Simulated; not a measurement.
# ZrSi: further runs on a relaxed guess, part 3 of 3

This session takes a relaxed cell of ZrSi and sets out to compute bands, density of states and charges, tighten the relaxation, compute its phonons and repeat the electronic structure at other levels of theory.

DFT PBE, scalar-relativistic, plane waves, PAW. Earlier steps stand in the parts before.

## (5) Phonon dispersion

The input, input.yaml:

```yaml
crystal:
  lattice:
    - [1.888239036, -4.9786174247, 0.0]
    - [1.888239036, 4.9786174247, 0.0]
    - [0.0, 0.0, 3.7713476615]
  atoms:
    - { symbol: Zr, position: [0.8551910245, 0.1448089755, 0.25] }
    - { symbol: Zr, position: [0.1448089755, 0.8551910245, 0.75] }
    - { symbol: Si, position: [0.5786509472, 0.4213490528, 0.25] }
    - { symbol: Si, position: [0.4213490528, 0.5786509472, 0.75] }
basis:
  ecutwfc: 420
kpoints:
  mp_grid: { grid: [14, 14, 12] }
hamiltonian:
  xc: pbe
scf:
  occupations: { method: fermi_dirac, width: 0.15 }
output:
  eigenvalues: true
phonons:
  method: dfpt
  eigenvectors: true
  qmesh: [2, 2, 2]
  temperatures: { t_max: 1000, t_step: 100 }
  qpath:
    path:
      - [[0.0, 0.0, 0.0], [-0.5, 0.5, 0.0], [-0.28596139, 0.71403861, 0.0]]
      - [[0.28596139, 0.28596139, 0.0], [0.0, 0.0, 0.0], [0.0, 0.0, 0.5], [0.28596139, 0.28596139, 0.5]]
      - [[-0.28596139, 0.71403861, 0.5], [-0.5, 0.5, 0.5], [-0.5, 0.5, 0.0]]
      - [[0.0, 0.0, 0.0], [0.0, 0.5, 0.0], [0.0, 0.5, 0.5], [0.0, 0.0, 0.5], [-0.5, 0.5, 0.5]]
    npoints: 8
```

Launch:

```sh
> dft run input.yaml --threads 1 --pin off --max-ram 2560MiB --backend cpu --events-out ev --progress --plain --runs-dir out
```

Output (excerpt; [...] marks lines left out):

```text
Warning: phonons: the dynamical matrix that this run interpolates holds no multipole term above the dipole-dipole one, and a site of this crystal is no centre of inversion, so its interpolated transverse optical and acoustic branches and sound speeds can stay off near Gamma, and the [...]
Warning: RAYON_NUM_THREADS=1 ignored (pool sized by the plan → 1); use --threads N
band count auto-derived: 21 (N_el = 32.0; filled up to band 16; 20 by the electrons, moments and atoms)
[...]
Pseudopotentials: kind: paw
Pseudopotential: Zr, paw, valence charge 12, recommended cutoff 420 eV (normal), Zr.paw
Pseudopotential: Si, paw, valence charge 4, recommended cutoff 420 eV (normal), Si.paw
Functional definition: PBE
[...]
WARN: eigensolver did not converge in 3 slots of this pass, the one above among them; of largest residual over every band (k=131): 1 band(s) unlocked (lowest unlocked band 20, counted from 0; max residual 1.93e-5 eV among the unlocked bands, 1.93e-5 eV over every band); of lowest unlocked [...]
  q = [-0.5000, -0.5000, -0.5000] (star 1, 6 solved perturbations on 399 of 2352 k-point pairs; hermiticity 1.55e-7, symmetrization 4.99e-8): 175.35 175.35 185.13 185.13 192.21 192.21 281.07 281.07 295.85 295.85 397.84 397.84
  sum rule: each row above includes the acoustic sum rule's correction from the zone centre's row sums; it moved no ω² by more than (1.42 cm⁻¹)²
  mesh force constants: q→R imaginary residual 7.77e-18; ASR residual 6.803e-4 → 0.000e0 eV/Å²; symmetrization residual 1.776e-15 eV/Å²
  interpolated dispersion: 92 rows × 12 modes
  density of states and harmonic sums: on the 18×18×16 q-mesh, interpolated from the force constants of a 2×2×2 supercell (no non-analytic term)
  largest difference from the sums on the solved wave vectors: F 7.23e-2 eV, S 1.05e-4 and C_V 3.23e-5 eV/K
[...]
```

It took 25 min on 1 thread of AMD EPYC 9R45 (Zen 5), shared host; peak memory 2.1 GiB.

From phbands.tsv, interpolated from the 2×2×2 mesh, the frequencies at the labelled points (cm⁻¹; i: imaginary):

```
point                                      frequencies
    Y  100 102 127 137 183 192 278 302 307 331 363 398
   C0  152 167 173 176 184 188 273 274 320 328 360 388
   Σ0  152 167 173 176 184 188 273 274 320 328 360 388
    Z  147 147 181 181 198 198 280 280 300 300 400 400
   A0  150 150 165 165 182 182 283 283 338 338 396 396
   E0  150 150 165 165 182 182 283 283 338 338 396 396
    T  175 175 185 185 192 192 281 281 296 296 398 398
    S  142 168 168 181 188 189 272 273 322 329 360 386
    R  150 150 161 161 182 182 282 282 340 340 396 396
```

Phonon density of states in bins of 20 cm⁻¹:

bin centre (cm⁻¹), share of modes (%) and a bar:
```
       10        0.0 
       30        0.1 
       50        0.3 #
       70        0.7 #
       90        1.3 ##
      110        2.4 ####
      130        4.0 #######
      150       10.0 ##################
      170       16.7 ##############################
      190       14.5 ##########################
      210        0.0 
      230        0.0 
      250        0.0 
      270        6.3 ###########
      290       10.8 ###################
      310        5.9 ###########
      330       10.0 ##################
      350        1.0 ##
      370        4.8 #########
      390        7.8 ##############
      410        3.4 ######
```

Harmonic thermodynamics from phthermo.tsv, per atom:

| T (K) | F_vib (meV) | S (k_B) | C_V (k_B) |
| --- | --- | --- | --- |
| 0 | 45.7 | 0.00 | 0.00 |
| 100 | 44.0 | 0.66 | 1.29 |
| 200 | 32.8 | 1.92 | 2.30 |
| 300 | 11.7 | 2.93 | 2.65 |
| 400 | -17.1 | 3.71 | 2.79 |
| 500 | -51.9 | 4.35 | 2.86 |
| 600 | -91.7 | 4.87 | 2.90 |
| 700 | -135.7 | 5.32 | 2.93 |
| 800 | -183.2 | 5.71 | 2.95 |
| 900 | -234.0 | 6.06 | 2.96 |
| 1000 | -287.6 | 6.37 | 2.96 |

## (6) Level of theory: LDA

The input, input.yaml:

```yaml
crystal:
  lattice:
    - [1.885639949, -4.9789449834, 0.0]
    - [1.885639949, 4.9789449834, 0.0]
    - [0.0, 0.0, 3.7726850522]
  atoms:
    - { symbol: Zr, position: [0.8548956626, 0.1451043374, 0.25] }
    - { symbol: Zr, position: [0.1451043374, 0.8548956626, 0.75] }
    - { symbol: Si, position: [0.5785317538, 0.4214682462, 0.25] }
    - { symbol: Si, position: [0.4214682462, 0.5785317538, 0.75] }
basis:
  ecutwfc: 420
kpoints:
  mp_grid: { grid: [14, 14, 12] }
  band_path:
    path:
      - [[0.0, 0.0, 0.0], [-0.5, 0.5, 0.0], [-0.28585774, 0.71414226, 0.0]]
      - [[0.28585774, 0.28585774, 0.0], [0.0, 0.0, 0.0], [0.0, 0.0, 0.5], [0.28585774, 0.28585774, 0.5]]
      - [[-0.28585774, 0.71414226, 0.5], [-0.5, 0.5, 0.5], [-0.5, 0.5, 0.0]]
      - [[0.0, 0.0, 0.0], [0.0, 0.5, 0.0], [0.0, 0.5, 0.5], [0.0, 0.0, 0.5], [-0.5, 0.5, 0.5]]
    npoints: 14
hamiltonian:
  xc: lda
scf:
  occupations: { method: gaussian, width: 0.1 }
  n_extra_bands: 10
output:
  forces: true
  stress: true
  eigenvalues: true
  populations: true
  dos: { projected: true, de: 0.02, nscf_kmesh: { grid: [17, 17, 15] } }
  bader: true
  write_density: true
  write_potential: true
  elf: true
  volumetric_format: npy
```

Launch:

```sh
> dft run input.yaml --threads 1 --pin off --max-ram 2560MiB --backend cpu --events-out ev --progress --plain --runs-dir out
```

Output:

```text
Warning: RAYON_NUM_THREADS=1 ignored (pool sized by the plan → 1); use --threads N
scf.n_extra_bands = 10 over 16 filled bands (N_el = 32.0): the run solves 26 bands
[... 4 set-up lines as earlier in the session ...]
Functional definition: SPW92
  exchange = slater_x
  correlation = pw_c
Crystal: 4 atoms, lattice volume = 70.840 Å³
Basis set: ecut = 420 eV, 1363 PW (Γ)
Bands: 26, of which v1, the nominal top of the filled ones, is band 16 counted from 1 (15 counted from 0)
[... 2 set-up lines as earlier in the session ...]
k-points: 399 of 2352
[... 3 set-up lines as earlier in the session ...]
PAW frozen core: Zr, regenerated for the run's functional, and the local potential with it (the file was generated under x = pbe(κ = 0.804, μ = 0.2195149727645171), c = pbe(β = 0.06672455060314922))
PAW frozen core: Si, regenerated for the run's functional, and the local potential with it (the file was generated under x = pbe(κ = 0.804, μ = 0.2195149727645171), c = pbe(β = 0.06672455060314922))
[... 4 set-up lines as earlier in the session ...]
Functional: x = slater, c = lda
SCF iter   1: F=—  HF=-9376.273077 eV  |F-HF|=—  |Δ(HF+E_count)|=         —  Δρ=5.39e-3  dr2=2.10e-2  ethr=1.77e-3  ⟨swp⟩=5.6  Hψ=50721  notcnv=0  defer=14
preconditioner: auto → Kerker (q_TF=auto, 2.390 Å⁻¹)  [metal: Δε(μ)=0.011 eV  Ē_g=7.514 eV  σ=0.100 eV  W_gap=0.06  n_scr=12 (ndim 8)  ℏωp=17.6 eV  f_vac=0.000  D(μ)=1.04/eV (n_scr^D=2)]
SCF iter   2: F=—  HF=-9376.270058 eV  |F-HF|=—  |Δ(HF+E_count)|=   3.02e-3  Δρ=3.09e-3  dr2=7.18e-3  ethr=6.55e-5  ⟨swp⟩=1.0  Hψ=13566  notcnv=0  defer=39
SCF iter   3: F=—  HF=-9376.268534 eV  |F-HF|=—  |Δ(HF+E_count)|=   1.52e-3  Δρ=4.14e-4  dr2=1.98e-4  ethr=2.24e-5  ⟨swp⟩=2.4  Hψ=12167  notcnv=0  defer=39
SCF iter   4: F=—  HF=-9376.268482 eV  |F-HF|=—  |Δ(HF+E_count)|=   5.11e-5  Δρ=7.81e-5  dr2=1.79e-6  ethr=6.18e-7  ⟨swp⟩=2.0  Hψ=11697  notcnv=0  defer=39
SCF iter   5: F=—  HF=-9376.268483 eV  |F-HF|=—  |Δ(HF+E_count)|=   1.78e-7  Δρ=1.04e-5  dr2=8.42e-8  ethr=5.59e-9  ⟨swp⟩=2.3  Hψ=14069  notcnv=0  defer=39
SCF iter   6: F=-9376.268483 eV  HF=-9376.268483 eV  |F-HF|=2.00e-9  |Δ(HF+E_count)|=   1.97e-8  Δρ=1.89e-6  dr2=4.12e-9  ethr=2.63e-10  ⟨swp⟩=10.0  Hψ=64031  notcnv=0
SCF 1 converged in 6 iterations: F = -9376.268483 eV  dr2 = 4.12e-9
NSCF: frozen V_eff on 158 k-points
NSCF: frozen V_eff on 648 k-points
SCF converged after 6 iterations
Free energy (F): -9376.268483 eV
Harris-Foulkes:  -9376.268483 eV  (|F-HF|=2.00e-9)
Internal energy: -9376.263300 eV  (E = F + TS)
E sigma→0 (E₀):  -9376.265891 eV
Entropy (-TS):   -0.005183 eV (-1.296 meV/atom)
Fermi energy:    13.283390 eV
--- Per-component energies (eV) ---
  E_band       = -154.883676
  E_kinetic    = 753.513579
  E_local      = -1355.607916  (includes V_loc(G=0)·N_el)
  E_nonlocal   = 220.955304
  E_hartree    = 439.857585
  E_xc         = -434.512510
  E_vxc        = -480.659486  (∫ρ·V_xc dr)
  E_paw        = -6670.621006  (= ΣΔE_a)
  E_vpaw       = -172.800879  (= ΣTr[D̂ρ^β])
  E_aug_tail   = 0.000058  (compensation charges beyond the density's cutoff)
  E_ewald      = -2330.757856
  E_core_change = 0.909463  (= ΣΔE_core)
  E_smearing   = -0.005183  (= −TS)
  E_closure    = -0.000000  (closes the sum)
  Σ components = -9376.268483   (vs F -9376.268483, Δ=0.00e0)
--- Forces (eV/Å), atoms counted from 1 ---
  atom   1  Zr     0.00000000    -0.03924683    -0.00000000
  atom   2  Zr    -0.00000000     0.03924683     0.00000000
  atom   3  Si     0.00000000    -0.05027402     0.00000000
  atom   4  Si    -0.00000000     0.05027402    -0.00000000
  max |Σ_I F_I| component: 1.39e-17 eV/Å
--- Stress (GPa, compression-positive) ---
       -6.726834      -0.000000       0.000000
       -0.000000      -6.707515      -0.000000
        0.000000      -0.000000      -6.607259
  P = ⅓ Tr σ = -6.6805 GPa (-66.805 kbar)
--- Band table (eV; the first three rows and the last of 399) ---
  k-point 0: bands = ["-35.3425", "-35.2719", "-13.6432", "-13.4953", "-13.4703", "-13.3568", "-13.2775", "-13.2514", "1.9600", "6.4034", "9.9409", "10.7348", "10.7626", "10.8814", "12.5268", "13.7360", "13.7556", "14.3850", "14.7401", "15.2963", "15.5117", "16.5764", "16.7694", "17.9157", "19.1871", "19.3840"]
  k-point 1: bands = ["-35.3409", "-35.2726", "-13.6362", "-13.5014", "-13.4675", "-13.3578", "-13.2902", "-13.2565", "2.0384", "6.4351", "9.9785", "10.0000", "10.8416", "11.3887", "12.4163", "13.2770", "13.7071", "14.4522", "15.0778", "15.1996", "15.6319", "16.8494", "17.0538", "17.9440", "18.5801", "19.3940"]
  k-point 2: bands = ["-35.3362", "-35.2749", "-13.6161", "-13.5174", "-13.4594", "-13.3610", "-13.3252", "-13.2717", "2.2702", "6.4843", "9.2052", "10.1653", "10.7431", "11.8335", "12.0818", "12.5625", "13.6703", "14.6436", "15.1431", "15.4583", "15.8271", "17.4626", "17.8667", "18.0385", "18.0415", "19.3582"]
  k-point 398: bands = ["-35.3005", "-35.3005", "-13.6898", "-13.6898", "-13.4004", "-13.4004", "-13.2676", "-13.2676", "4.8280", "4.8280", "8.5429", "8.5429", "11.3626", "11.3626", "12.0672", "12.0672", "13.8853", "13.8853", "14.7315", "14.7315", "16.2177", "16.2177", "19.0651", "19.0651", "20.8483", "20.8483"]
--- Löwdin populations: 4 sites ---
  site symbol       q [e]
     0     Zr     11.7468
     1     Zr     11.7468
     2     Si      4.1390
     3     Si      4.1390
  spilling = 0.007138 (of n_electrons = 32.000000)
--- Bader charges: 4 sites ---
  site symbol  charge [e]  shift [e]
     0     Zr      1.1140     0.0001
     1     Zr      1.1140     0.0001
     2     Si     -1.1140     0.0001
     3     Si     -1.1140     0.0001
  estimated error of the sums over rays = 7.5e-4 e
```

Wall time 50 s (1 thread of AMD EPYC 9R45 (Zen 5), shared host); peak memory 1.1 GiB.

Per atom:

| atom | Löwdin electrons | Bader charge (e) | Bader volume (Å³) |
| --- | --- | --- | --- |
| Zr1 | 11.75 | +1.11 | 16.1 |
| Zr2 | 11.75 | +1.11 | 16.1 |
| Si3 | 4.14 | -1.11 | 19.3 |
| Si4 | 4.14 | -1.11 | 19.3 |

The Löwdin counts miss 0.23 of the 32 electrons, which the atomic orbitals do not span, so they are no charges.

bands.tsv at the labelled points (eV, zero at the Fermi level; the bands nearest the Fermi level):

| point | band 13 | band 14 | band 15 | band 16 | band 17 | band 18 | band 19 | band 20 |
| --- | --- | --- | --- | --- | --- | --- | --- | --- |
| Γ | -2.52 | -2.40 | -0.76 | 0.45 | 0.47 | 1.10 | 1.46 | 2.01 |
| Y | -2.25 | -2.09 | -1.79 | 0.43 | 1.08 | 1.18 | 1.40 | 2.06 |
| C0 | -3.21 | -2.42 | -1.06 | -0.45 | 0.21 | 0.77 | 1.38 | 2.33 |
| Σ0 | -3.21 | -2.42 | -1.06 | -0.45 | 0.21 | 0.77 | 1.38 | 2.33 |
| Γ | -2.52 | -2.40 | -0.76 | 0.45 | 0.47 | 1.10 | 1.46 | 2.01 |
| Z | -2.57 | -2.57 | -1.97 | -1.97 | 2.63 | 2.63 | 2.81 | 2.81 |
| A0 | -2.82 | -2.82 | -1.27 | -1.27 | 1.74 | 1.74 | 3.18 | 3.18 |
| E0 | -2.82 | -2.82 | -1.27 | -1.27 | 1.74 | 1.74 | 3.18 | 3.18 |
| T | -1.92 | -1.92 | -1.22 | -1.22 | 0.60 | 0.60 | 1.45 | 1.45 |
| Y | -2.25 | -2.09 | -1.79 | 0.43 | 1.08 | 1.18 | 1.40 | 2.06 |
| Γ | -2.52 | -2.40 | -0.76 | 0.45 | 0.47 | 1.10 | 1.46 | 2.01 |
| S | -3.48 | -2.54 | -1.31 | -0.44 | 0.53 | 0.96 | 2.17 | 2.34 |
| R | -3.10 | -3.10 | -1.31 | -1.31 | 2.43 | 2.43 | 3.25 | 3.25 |
| Z | -2.57 | -2.57 | -1.97 | -1.97 | 2.63 | 2.63 | 2.81 | 2.81 |
| T | -1.92 | -1.92 | -1.22 | -1.22 | 0.60 | 0.60 | 1.45 | 1.45 |

States per cell in windows of 1 eV, from dos.tsv and pdos.tsv (zero at the Fermi level):

```csv
from,to,total,Zr 5s,Zr 4d,Si 3s,Si 3p
-8,-7,0.72,0.05,0.15,0.35,0.14
-7,-6,0.91,0.08,0.22,0.40,0.18
-6,-5,0.41,0.06,0.07,0.05,0.21
-5,-4,1.65,0.17,0.39,0.09,0.94
-4,-3,2.54,0.12,0.81,0.09,1.45
-3,-2,3.18,0.06,1.39,0.06,1.57
-2,-1,2.74,0.06,2.04,0.02,0.52
-1,0,1.54,0.02,1.27,0.02,0.16
0,1,1.96,0.02,1.51,0.04,0.28
1,2,2.59,0.05,1.94,0.10,0.32
2,3,4.21,0.14,3.13,0.25,0.46
3,4,3.28,0.21,2.06,0.33,0.48
```

The solved bands begin to run out at 4.3 eV, so nothing above is shown.

Below -8 eV lie 18 or so more states.

The maps below are laid out on this run's own conventional cell (a, b, c = 3.771, 9.958, 3.773 Å).

Density in a lattice plane of the grid's cell (edges 9.96 and 3.77 Å, at 0.000 of the third edge), which holds Zr and Si.

Ten even steps from ' ' (0.06 e/Å³) to '@' (3.53 e/Å³):
```
                        ..            ==@@@@==  
                                ..  ..##@@@@%%..
                        ..            ==@@@@==  
      ....            ......            ....    
    ==@@@@==            ..                      
  ..%%@@@@##..  ..                              
    ==@@@@==            ..                      
      ....            ......            ....    
```
Columns run along the first of these edges and rows up along the second, over one cell in 24 and 8 even steps from the bottom left corner. Atoms in the plane (fractional): Zr at (0.15, 0.25), Zr at (0.85, 0.75), Si at (0.42, 0.25), Si at (0.58, 0.75).

ELF in the same plane.

Values, 6 rows by 12 columns:
```
0.18 0.28 0.19 0.41 0.40 0.42 0.59 0.28 0.75 0.24 0.60 0.78
0.18 0.28 0.19 0.41 0.40 0.42 0.59 0.28 0.75 0.24 0.60 0.78
0.26 0.18 0.38 0.20 0.71 0.67 0.73 0.67 0.71 0.20 0.38 0.18
0.18 0.78 0.60 0.24 0.75 0.28 0.59 0.42 0.40 0.41 0.19 0.28
0.18 0.78 0.60 0.24 0.75 0.28 0.59 0.42 0.40 0.41 0.19 0.28
0.26 0.18 0.38 0.20 0.71 0.67 0.73 0.67 0.71 0.20 0.38 0.18
```
Columns run along the first of these edges and rows up along the second, over one cell in 12 and 6 even steps from the bottom left corner. Atoms in the plane (fractional): Zr at (0.15, 0.25), Zr at (0.85, 0.75), Si at (0.42, 0.25), Si at (0.58, 0.75).

Both are smooth fields of the valence electrons: close to the nuclei they are not physical.

Maxima of ELF outside the ion cores: 0.80 beside Si, off the lines to its neighbours, 1.0 Å from Si; 0.73 on the Si–Si line, 1.2 Å from Si.

## (7) A further run, with the input changed

The input, input.yaml:

```yaml
crystal:
  lattice:
    - [1.885639949, -4.9789449834, 0.0]
    - [1.885639949, 4.9789449834, 0.0]
    - [0.0, 0.0, 3.7726850522]
  atoms:
    - { symbol: Zr, position: [0.8548956626, 0.1451043374, 0.25] }
    - { symbol: Zr, position: [0.1451043374, 0.8548956626, 0.75] }
    - { symbol: Si, position: [0.5785317538, 0.4214682462, 0.25] }
    - { symbol: Si, position: [0.4214682462, 0.5785317538, 0.75] }
basis:
  ecutwfc: 420
kpoints:
  mp_grid: { grid: [14, 14, 12] }
hamiltonian:
  xc: lda
scf:
  occupations: { method: gaussian, width: 2.0 }
  max_iter: 50
output:
  forces: true
  eigenvalues: true
  stress: true
```

Launch:

```sh
> dft run input.yaml --threads 1 --pin off --max-ram 2560MiB --backend cpu --events-out ev --progress --plain --runs-dir out
```

Output (excerpt; [...] marks lines left out):

```text
Warning: RAYON_NUM_THREADS=1 ignored (pool sized by the plan → 1); use --threads N
band count auto-derived: 27 (N_el = 32.0; filled up to band 16; 20 by the electrons, moments and atoms)
[...]
[... 4 set-up lines as earlier in the session ...]
[...]
Crystal: 4 atoms, lattice volume = 70.840 Å³
[...]
  atom   1  Zr     0.00000000    -0.28781853    -0.00000000
  atom   2  Zr    -0.00000000     0.28781853     0.00000000
  atom   3  Si     0.00000000     0.13806047     0.00000000
  atom   4  Si    -0.00000000    -0.13806047    -0.00000000
[...]
--- Stress (GPa, compression-positive) ---
       -0.171846      -0.000000       0.000000
       -0.000000      -2.131081      -0.000000
        0.000000      -0.000000       0.213975
  P = ⅓ Tr σ = -0.6963 GPa (-6.963 kbar)
--- Band table (eV; the first three rows and the last of 399) ---
[... band rows left out ...]
[...]
```

Run time: 12 s. Hardware: 1 thread of AMD EPYC 9R45 (Zen 5), shared host; peak memory 0.82 GiB.

## (8) Can this result be trusted?

This run ends as converged. Convergence says nothing about whether the input makes sense.

The suspect setting: scf.occupations.width is 2.0. A smearing of this width stands for electrons at many thousands of kelvin; it empties bonding states and fills antibonding ones.

To undo it: set scf.occupations.width to 0.1.

| run | ending | energy change | pressure (GPa) | gap (eV) | force (eV/Å) | cycles | time |
| --- | --- | --- | --- | --- | --- | --- | --- |
| step 6 | converged | 0 | -6.7 | 0.00 | 0.05 | 6 | 50 s |
| altered | converged | +76.4 meV/atom (σ→0) | -0.7 | 0.00 | 0.29 | 6 | 12 s |

Changing the smearing moves the energy by +76.4 meV/atom (σ→0 values), and the pressure goes from -6.7 to -0.7 GPa and the largest force goes from 0.05 to 0.29 eV/Å.

## (9) Comparison of the levels of theory

| level | gap (eV) | pressure (GPa) | CPU time | against the first |
| --- | --- | --- | --- | --- |
| PBE | 0.00 | 0.0 | 53 s | × 1 |
| LDA | 0.00 | -6.7 | 50 s | × 0.96 |

All at the geometry relaxed with the first.

## (10) Results

What follows sums up all 3 parts.

| quantity | value |
| --- | --- |
| gap | none (metal) |
| states at the Fermi level | 1.00 per eV per cell |
| Bader charges | Zr +1.21, Si -1.21 e |
| highest frequency on the q mesh | 400 cm⁻¹ |
| zero-point energy | 45.7 meV/atom |
| S and C_V at 300 K | 2.93 and 2.65 k_B/atom |
| gap (LDA) | none (metal) |
| states at the Fermi level (LDA) | 1.00 per eV per cell |
| Bader charges (LDA) | Zr +1.11, Si -1.11 e |

What this shows: It comes out metallic. Of the projected weight within 0.25 eV of the Fermi level, the largest part is Zr 4d (85 %). Charge transfer between the atoms is strong (Bader charges up to 1.2 e). On the 2×2×2 q mesh all modes are real. The q mesh is coarse, so values between its points are rough. At 300 K the heat capacity has reached 88 % of the Dulong–Petit value. All levels find a metal. At this fixed cell LDA gives -6.7 GPa, so it would relax to a smaller volume. In a metal such response values depend on mesh and smearing, which were not converged here.
